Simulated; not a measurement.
Wanted: the native input for a run.

```yaml
Task: phonons
Functional: PBE
Potentials_or_basis: built-in PAW
Cutoff: "420 eV (not typed: the program's choice for these potentials)"
k_mesh: 8 × 8 × 8
Occupations: fermi-dirac, width 0.05 eV
Spin: no spin polarisation
```

Bi2Pd (Urvantsevite):

```
Bi Pd
1.0
    -1.68100    1.68100    6.49150
     1.68100   -1.68100    6.49150
     1.68100    1.68100   -6.49150
Bi Pd
2 1
Direct
  0.63700 0.63700 0.00000
  0.36300 0.36300 0.00000
  0.00000 0.00000 0.00000
```

One way to write it, as run:

input.yaml

```yaml
crystal:
  lattice:
    - [-1.681, 1.681, 6.4915]
    - [1.681, -1.681, 6.4915]
    - [1.681, 1.681, -6.4915]
  atoms:
    - { symbol: Bi, position: [0.637, 0.637, 0.0] }
    - { symbol: Bi, position: [0.363, 0.363, 0.0] }
    - { symbol: Pd, position: [0.0, 0.0, 0.0] }
hamiltonian:
  xc: pbe
  pseudopotentials: { kind: paw }
kpoints:
  mp_grid: { grid: [8, 8, 8] }
scf:
  occupations: { method: fermi_dirac, width: 0.05 }
phonons:
  method: dfpt
```

Potentials or basis: built-in PAW.

The run is started by

```bash
$ dft run input.yaml --threads 2 --pin off --max-ram 5632MiB --backend cpu --events-out ev --progress --plain --runs-dir out
```

Results of the run:

- Band gap on the k mesh: none (metal or under the smearing width)
- Highest phonon frequency at Γ: 110 cm⁻¹

Caveat: spin-orbit coupling is left out, which moves the levels of the heavy elements.

Run time: 61 s on 2 threads of Intel(R) Xeon(R) 6975P-C (Granite Rapids) (shared host), peak memory 1.1 GiB.
